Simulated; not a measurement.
Crystal: TlIO3.

```xyz
5
Lattice="3.1508 1.8191 2.6554 -3.1508 1.8191 2.6554 0.0000 -3.6382 2.6554" Properties=species:S:1:pos:R:3 pbc="T T T"
Tl    0.0000    0.0000    0.0697
I     0.0000    0.0000    3.9980
O     0.0000   -1.6059    4.8517
O    -1.3907    0.8029    4.8517
O     1.3907    0.8029    4.8517
```

The cell comes from a database or a generator and needn't be the stable form of this composition.

```yaml
Program: an electronic-structure code
Task: relaxation of cell and atoms
Functional: PBEsol
Potentials_or_basis: built-in PAW
Cutoff: "420 eV (not typed: the program's choice for these potentials)"
k_mesh: 6 × 6 × 6
Occupations: fermi-dirac, width 0.05 eV
Spin: no spin polarisation
```

At the start: volume 18.26 Å³/atom.

Problem. Where does the relaxation end?

Solution. It ends after 7 steps and the volume is 17.71 Å³/atom (-3.0 %); space group R3m (No. 160, to 0.05 Å).

Step by step:
| step | energy change (eV) | largest force (eV/Å) | volume (Å³) |
| --- | --- | --- | --- |
| 1 | 0.0000 | 0.6517 | 91.32 |
| 2 | -0.0278 | 0.4888 | 88.15 |
| 3 | -0.0306 | 0.0283 | 88.77 |
| 4 | -0.0307 | 0.0073 | 88.81 |
| 5 | -0.0247 | 0.0072 | 88.81 |
| 6 | -0.0256 | 0.0087 | 88.54 |
| 7 | -0.0250 | 0.0087 | 88.54 |

Final structure:
```cif
data_structure
_symmetry_space_group_name_H-M 'P 1'
_symmetry_Int_Tables_number 1
_cell_length_a 4.4586
_cell_length_b 4.4586
_cell_length_c 4.4586
_cell_angle_alpha 88.423
_cell_angle_beta 88.423
_cell_angle_gamma 88.423
_cell_volume 88.54
loop_
_atom_site_label
_atom_site_type_symbol
_atom_site_fract_x
_atom_site_fract_y
_atom_site_fract_z
_atom_site_occupancy
Tl1 Tl 0.00910 0.00910 0.00910 1
I1 I 0.50050 0.50050 0.50050 1
O1 O 0.45872 0.45872 0.91066 1
O2 O 0.45872 0.91066 0.45872 1
O3 O 0.91066 0.45872 0.45872 1
```

Caveat: the plane-wave basis is chosen anew once the cell has moved, so the energies of steps on either side of that aren't comparable; the pressure holds a Pulay correction of +0.5 GPa for the finite cutoff; the PAW data sets come from PBE, with cores solved anew for the run's functional, which leaves a small shift of forces and pressure.

Time and hardware: the PBEsol cell relaxation behind this (5 atoms in its input) took 27 s of wall time on 2 threads of Arm Neoverse V2, with a peak memory of 0.39 GiB. The command was `dft run input.yaml --threads 2 --pin off --max-ram 5632MiB --backend cpu --events-out ev --progress --plain --runs-dir out`. The host was shared, and the program was a development build.
